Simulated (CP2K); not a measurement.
# AlIr: band structure with LDA

AlIr:

```
Ir Al
1.0
     2.99455    0.00000    0.00000
     0.00000    2.99455    0.00000
     0.00000    0.00000    2.99455
Ir Al
1 1
Direct
  0.50000 0.50000 0.50000
  0.00000 0.00000 0.00000
```

The cell comes from a database or a generator and needn't be the stable form of this composition.

```yaml
Program: CP2K 2026.2
Task: band structure
Functional: LDA
Potentials_or_basis: GTH_POTENTIALS Ir GTH-PADE-q17, Al GTH-PADE-q3; TZVP-MOLOPT-PBE-GTH basis
Density_cutoff: 6123 eV
k_mesh: 9 × 9 × 9
Occupations: fermi-dirac, width 0.01 eV
Spin: no spin polarisation
SCF_solver: diagonalisation with k points
Quickstep_method: GPW
EPS_DEFAULT: 1.0E-9
EPS_SCF: 1.0E-6
MAX_SCF: 100
SCF_GUESS: ATOMIC
k_points_reduced_by_the_point_group: yes
Mesh_centred_on_Gamma: yes
CHOLESKY: OFF
EPS_EIGVAL: 1.0E-7
MIXING_METHOD: BROYDEN_MIXING
MIXING_ALPHA: 0.4
NBUFFER: 8
NGRIDS: 4
Basis_sets: Ir TZVP-MOLOPT-PBE-GTH-q17, Al TZVP-MOLOPT-PBE-GTH-q3
Potentials: Ir GTH-PADE-q17 of GTH_POTENTIALS, Al GTH-PADE-q3 of GTH_POTENTIALS
ADDED_MOS: "[13]"
Points_a_segment_of_the_path_NPOINTS: 6
Bands_added_on_the_path: 4
REL_CUTOFF_Ry: 60 Ry
MIXING_BETA_1/bohr: 1.5 1/bohr
CUTOFF_of_the_grids: 450 Ry
```

```json
{"Pressure": "-16.1 GPa", "Band gap on the k mesh": "none (metal or under the smearing width)", "Mulliken charges": "Ir -0.24; Al +0.24 e"}
```

Levels at the corners of the path, in eV from the Fermi level:
| point | band 8 | band 9 | band 10 | band 11 | band 12 | band 13 |
| --- | --- | --- | --- | --- | --- | --- |
| Γ | -1.77 | -1.77 | -1.77 | 4.03 | 4.03 | 4.03 |
| X | -3.80 | -3.80 | -1.44 | 0.26 | 6.48 | 9.17 |
| M | -3.46 | -3.31 | -3.31 | -0.15 | 1.99 | 5.15 |
| Γ | -1.77 | -1.77 | -1.77 | 4.03 | 4.03 | 4.03 |
| R | -0.06 | -0.06 | 0.64 | 1.88 | 1.88 | 1.88 |
| X | -3.80 | -3.80 | -1.44 | 0.26 | 6.48 | 9.17 |
| M | -3.46 | -3.31 | -3.31 | -0.15 | 1.99 | 5.15 |
| R | -0.06 | -0.06 | 0.64 | 1.88 | 1.88 | 1.88 |

Wall time 52 s on 1 thread of Arm Neoverse V2, with other jobs on the host, peak memory 0.29 GiB.

Caveat: Mulliken charges move with the basis; so large a pressure means that the cell lies far from this level's equilibrium, or that cutoff or potentials fall short; spin-orbit coupling is left out, which moves the levels of the heavy elements; the basis of atomic orbitals isn't converged, which shifts pressures, moduli and gaps.
